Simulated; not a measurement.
# PbI2: further runs on the relaxed cell, part 2 of 3

The task, for PbI2: see whether it has a gap, which orbitals make up the states near it and how charge is shared, locate the band edges and the effective masses and compute the optical spectrum.

DFT PBE, scalar-relativistic, plane waves, PAW. The steps go on from the part before.

### Step 3. Seeking the band edges over the whole zone

Contents of input.yaml:

```yaml
crystal:
  lattice:
    - [4.6817417253, 0.0, 0.0]
    - [-2.3408708627, 4.0545072681, 0.0]
    - [0.0, 0.0, 15.4081478145]
  atoms:
    - { symbol: Pb, position: [0.3333333333, 0.6666666667, 5.5181e-06] }
    - { symbol: Pb, position: [0.6666666667, 0.3333333333, 0.5000055181] }
    - { symbol: I, position: [0.3333333333, 0.6666666667, 0.3797116771] }
    - { symbol: I, position: [0.6666666667, 0.3333333333, 0.8797116771] }
    - { symbol: I, position: [0.0, 0.0, 0.6202828048] }
    - { symbol: I, position: [0.0, 0.0, 0.1202828048] }
basis:
  ecutwfc: 420
kpoints:
  mp_grid: { grid: [9, 9, 2] }
  band_path: { path: [VBM, CBM], npoints: 2 }
hamiltonian:
  xc: pbe
scf:
  occupations: { method: gaussian, width: 0.02 }
output:
  forces: false
  stress: false
  eigenvalues: true
checkpoint:
  read: start.run
  write: ck
  compress: false
  write_wavefunctions: false
  write_every: 100000
```

Launch:

```
$ dft run input.yaml --threads 4 --pin off --max-ram 10240MiB --backend cpu --events-out ev --progress --plain --runs-dir out
```

The program printed, shortened:

```text
[...]
SCF converged after 3 iterations
Free energy (F): -53868.503038 eV
[...]
E sigma→0 (E₀):  -53868.503038 eV
Fermi energy:    4.445365 eV
[...]
--- Band table (eV; the first three rows and the last of 24) ---
[...]
```

It took 51 s on 4 threads of Arm Neoverse V1, shared host; peak memory 0.83 GiB.

start.run is the saved state of the run that this one goes on from.

### Step 4. Levels beside the edges

input.yaml: that of step 3 with these lines changed.

```diff
@@ -16,3 +16,2 @@
   mp_grid: { grid: [9, 9, 2] }
-  band_path: { path: [VBM, CBM], npoints: 2 }
 hamiltonian:
@@ -25,2 +24,35 @@
   eigenvalues: true
+  eigenstates:
+    kpoints:
+      - [-0.083333, 0.161458, 0.0]
+      - [-0.068430553, 0.154006777, 0.0]
+      - [-0.098235447, 0.168909223, 0.0]
+      - [-0.083333, 0.174363897, 0.0]
+      - [-0.083333, 0.148552103, 0.0]
+      - [-0.083333, 0.161458, 0.049045658]
+      - [-0.083333, 0.161458, -0.049045658]
+      - [-0.072795379, 0.165315037, 0.0]
+      - [-0.093870621, 0.157600963, 0.0]
+      - [-0.072795379, 0.156189189, 0.034680517]
+      - [-0.093870621, 0.166726811, -0.034680517]
+      - [-0.083333, 0.170583848, 0.034680517]
+      - [-0.083333, 0.152332152, -0.034680517]
+      - [-0.074729068, 0.164607258, 0.028316524]
+      - [-0.091936932, 0.158308742, -0.028316524]
+      - [0.0, 0.0, 0.0]
+      - [0.014902447, -0.007451223, 0.0]
+      - [-0.014902447, 0.007451223, 0.0]
+      - [0.0, 0.012905897, 0.0]
+      - [0.0, -0.012905897, 0.0]
+      - [0.0, 0.0, 0.049045658]
+      - [0.0, 0.0, -0.049045658]
+      - [0.010537621, 0.003857037, 0.0]
+      - [-0.010537621, -0.003857037, 0.0]
+      - [0.010537621, -0.005268811, 0.034680517]
+      - [-0.010537621, 0.005268811, -0.034680517]
+      - [0.0, 0.009125848, 0.034680517]
+      - [0.0, -0.009125848, -0.034680517]
+      - [0.008603932, 0.003149258, 0.028316524]
+      - [-0.008603932, -0.003149258, -0.028316524]
+    e_range: [-3.932482, 3.932482]
 checkpoint:
```

Launch:

```
$ dft run input.yaml --threads 4 --pin off --max-ram 10240MiB --backend cpu --events-out ev --progress --plain --runs-dir out
```

The program printed:

```text
Warning: checkpoint.read: basis.xc_grid differs: saved 2, current 1 (points along each axis for each point of the dense box; where the key is left out runs that use forces, runs that use the stress, dielectric runs by a finite field, finite-displacement phonons, runs of phonons.displacement_patterns under a GGA or a meta-GGA, phonons by method: dfpt, dielectric runs by the response, runs on support functions, runs on PAW files under a meta-GGA or a hybrid on one, runs at kind: all_electron or under a hybrid on a GGA, runs under a text's formulas of a gradient, and runs on PAW files that evaluate rPW86 or Becke's exchange or LYP's correlation can take a finer level, which can go by the root key accuracy; a number is taken as typed: the saved number, typed, holds this deck to the state's level, where the deck is accepted there); the SCF iterates at this deck's level from the saved density; a trajectory continued from that state goes on on another energy surface; basis.xc_grid: 2, typed and accepted, keeps it on the saved one
Warning: RAYON_NUM_THREADS=4 ignored (pool sized by the plan → 4); use --threads N
Engine: dft, aarch64-unknown-linux-gnu
Pseudopotentials: kind: paw
Pseudopotential: Pb, paw, valence charge 14, recommended cutoff 420 eV (normal), Pb.paw
Pseudopotential: I, paw, valence charge 17, recommended cutoff 420 eV (normal), I.paw
Functional definition: PBE
  parameter kappa = 0.804
  parameter beta = 0.06672455060314922
  exchange = pbe_x(kappa = kappa, mu = beta*pi^2/3)
  correlation = pbe_c(beta = beta)
Crystal: 6 atoms, lattice volume = 292.480 Å³
Basis set: ecut = 420 eV, 5685 PW (Γ)
Bands: 58, of which v1, the nominal top of the filled ones, is band 48 counted from 1 (47 counted from 0)
Symmetry: 12 space group operations
Space group: P63mc (ITA 186), of the structure as read, at distance tolerance 6.6e-5 Å
k-points: 24 of 162
Non-local potential: Pb, projectors of the file, l = 0: 2, l = 1: 2, l = 2: 2, l = 3: 2
Non-local potential: I, projectors of the file, l = 0: 2, l = 1: 2, l = 2: 2, l = 3: 2
PAW form: soft (Blöchl's): semilocal exchange-correlation on the pseudo side does not see the compensation charge
PAW one-centre angular grid: Pb, 590 points (default); XC on 64 Gauss nodes
PAW one-centre angular grid: I, 590 points (default); XC on 64 Gauss nodes
Initial density: read from a saved state, or passed on in memory by an earlier SCF of this step, an earlier step, the calling program or the single point that the run made first
Initial wavefunctions: pseudopotential atomic-orbital guess
Functional: x = pbe(κ = 0.804, μ = 0.2195149727645171), c = pbe(β = 0.06672455060314922)
iter 1 solved again at ethr=7.13e-7 eV; its pass at ethr=3.10e-3 eV (dr2=6.85e-4 eV) is discarded
SCF iter   1: F=—  HF=-53868.502918 eV  |F-HF|=—  |Δ(HF+E_count)|=         —  Δρ=1.25e-6  dr2=7.59e-9  ethr=7.13e-7  ⟨swp⟩=3.8  Hψ=10074  notcnv=0
eigensolver tolerance schedule: the retry pair's looser diagonalisation over-reported the residual by 90228.46 of it (diagonalisation noise at an unbounded share of the residual, at the tolerance the schedule requests for it); recorded, not acted on — ethr = c·dr2/N_el stays at c = 1.0e-1
preconditioner: auto → Resta (q_TF=auto, 2.266 Å⁻¹)  ε∞=2.5  [insulator: Δε(μ)=2.439 eV  Ē_g=13.272 eV  σ=0.020 eV  W_gap=1.00  n_scr=64 (ndim 8)  ℏωp=16.2 eV  f_vac=0.220  D(μ)=0.00/eV (n_scr^D=0)  ε∞_Penn≈2.5]
SCF iter   2: F=—  HF=-53868.503038 eV  |F-HF|=—  |Δ(HF+E_count)|=   1.20e-4  Δρ=9.41e-7  dr2=2.26e-9  ethr=7.91e-12  ⟨swp⟩=9.1  Hψ=6512  notcnv=0
SCF iter   3: F=-53868.503038 eV  HF=-53868.503038 eV  |F-HF|=2.54e-9  |Δ(HF+E_count)|=   2.34e-9  Δρ=4.80e-7  dr2=8.78e-10  ethr=2.35e-12  ⟨swp⟩=1.0  Hψ=3540  notcnv=0
SCF 1 converged in 3 iterations: F = -53868.503038 eV  dr2 = 8.78e-10
NSCF: frozen V_eff on 30 k-points
SCF converged after 3 iterations
Free energy (F): -53868.503038 eV
Harris-Foulkes:  -53868.503038 eV  (|F-HF|=2.54e-9)
Internal energy: -53868.503038 eV  (E = F + TS)
E sigma→0 (E₀):  -53868.503038 eV
Fermi energy:    4.445365 eV
--- Per-component energies (eV) ---
  E_band       = -1892.139917
  E_kinetic    = 1324.555714
  E_local      = -12391.894360  (includes V_loc(G=0)·N_el)
  E_nonlocal   = 336.079285
  E_hartree    = 5970.307986
  E_xc         = -952.462089
  E_vxc        = -776.670132  (∫ρ·V_xc dr)
  E_paw        = -40069.843765  (= ΣΔE_a)
  E_vpaw       = -2324.826879  (= ΣTr[D̂ρ^β])
  E_aug_tail   = 0.000098  (compensation charges beyond the density's cutoff)
  E_ewald      = -8085.245909
  E_smearing   = -0.000000  (= −TS)
  E_closure    = -0.000000  (closes the sum)
  Σ components = -53868.503038   (vs F -53868.503038, Δ=0.00e0)
--- Band table (eV; the first three rows and the last of 24) ---
  k-point 0: bands = ["-40.2868", "-40.2868", "-40.2868", "-40.2868", "-40.2866", "-40.2866", "-40.2866", "-40.2866", "-40.2838", "-40.2838", "-40.2838", "-40.2838", "-40.2835", "-40.2835", "-40.2835", "-40.2835", "-40.2822", "-40.2822", "-40.2820", "-40.2819", "-12.6826", "-12.6826", "-12.6826", "-12.6826", "-12.6769", "-12.6769", "-12.6687", "-12.6687", "-12.6687", "-12.6687", "-8.3889", "-8.3442", "-7.9191", "-7.8590", "-3.2969", "-3.2451", "2.0716", "2.4496", "2.4496", "2.4928", "2.4928", "2.5470", "2.6660", "2.6718", "2.6718", "2.7224", "2.7224", "3.1512", "5.6648", "5.7941", "6.6435", "6.6435", "6.6758", "6.6758", "9.3314", "10.1485", "10.5322", "11.0052"]
  k-point 1: bands = ["-40.2868", "-40.2868", "-40.2868", "-40.2868", "-40.2866", "-40.2866", "-40.2866", "-40.2866", "-40.2838", "-40.2838", "-40.2838", "-40.2838", "-40.2835", "-40.2835", "-40.2835", "-40.2835", "-40.2822", "-40.2822", "-40.2820", "-40.2820", "-12.6826", "-12.6826", "-12.6826", "-12.6826", "-12.6769", "-12.6769", "-12.6687", "-12.6687", "-12.6687", "-12.6687", "-8.3679", "-8.3679", "-7.8877", "-7.8877", "-3.2711", "-3.2711", "2.2273", "2.2273", "2.4688", "2.4688", "2.4688", "2.4688", "2.6995", "2.6995", "2.6995", "2.6995", "2.9900", "2.9900", "5.7281", "5.7281", "6.6596", "6.6596", "6.6596", "6.6596", "9.6678", "9.6678", "10.7133", "10.7133"]
  k-point 2: bands = ["-40.2868", "-40.2868", "-40.2868", "-40.2868", "-40.2866", "-40.2866", "-40.2866", "-40.2866", "-40.2838", "-40.2838", "-40.2838", "-40.2838", "-40.2835", "-40.2835", "-40.2835", "-40.2835", "-40.2822", "-40.2822", "-40.2819", "-40.2819", "-12.6859", "-12.6859", "-12.6816", "-12.6816", "-12.6759", "-12.6759", "-12.6691", "-12.6691", "-12.6680", "-12.6680", "-8.3423", "-8.2989", "-7.8938", "-7.8366", "-3.3434", "-3.3027", "1.8929", "2.0985", "2.1146", "2.2925", "2.3416", "2.4129", "2.4332", "2.7017", "2.7252", "2.7633", "3.0332", "3.2257", "5.9859", "6.0858", "6.5752", "6.7247", "6.7553", "6.7933", "9.7816", "10.1699", "10.2766", "10.4720"]
  k-point 23: bands = ["-40.2867", "-40.2867", "-40.2867", "-40.2867", "-40.2865", "-40.2865", "-40.2865", "-40.2865", "-40.2838", "-40.2838", "-40.2838", "-40.2838", "-40.2836", "-40.2836", "-40.2835", "-40.2835", "-40.2822", "-40.2822", "-40.2819", "-40.2819", "-12.6969", "-12.6969", "-12.6969", "-12.6969", "-12.6673", "-12.6673", "-12.6651", "-12.6651", "-12.6651", "-12.6651", "-7.7538", "-7.7538", "-7.7535", "-7.7535", "-3.8957", "-3.8957", "0.9875", "0.9875", "0.9909", "0.9909", "1.2561", "1.2561", "2.4636", "2.4636", "2.4665", "2.4665", "3.1339", "3.1339", "7.2206", "7.2206", "7.2344", "7.2344", "7.6934", "7.6934", "10.4063", "10.4063", "10.6511", "10.6511"]
```

It took 24 s on 4 threads of Arm Neoverse V1, shared host; peak memory 0.83 GiB.

The search puts the valence top at k = (-0.083, 0.161, 0.000) and the conduction bottom at (0.000, 0.000, 0.000), 2.43 eV apart.

Effective masses from the curvature, by central differences over 0.02 1/Å, in electron masses along Cartesian directions (n/a: flat, of the wrong sign, or not an extremum):

```
 carrier  band     x     y     z  [110]  [101]  [011]  [111]
    hole    48  3.09  1.52  4.60   5.99   3.69   2.27   5.45
electron    49  0.27  0.27  2.07   0.27   0.47   0.47   0.38
```

Spin-orbit coupling is left out. 

(Part 2 of 3 ends here.)
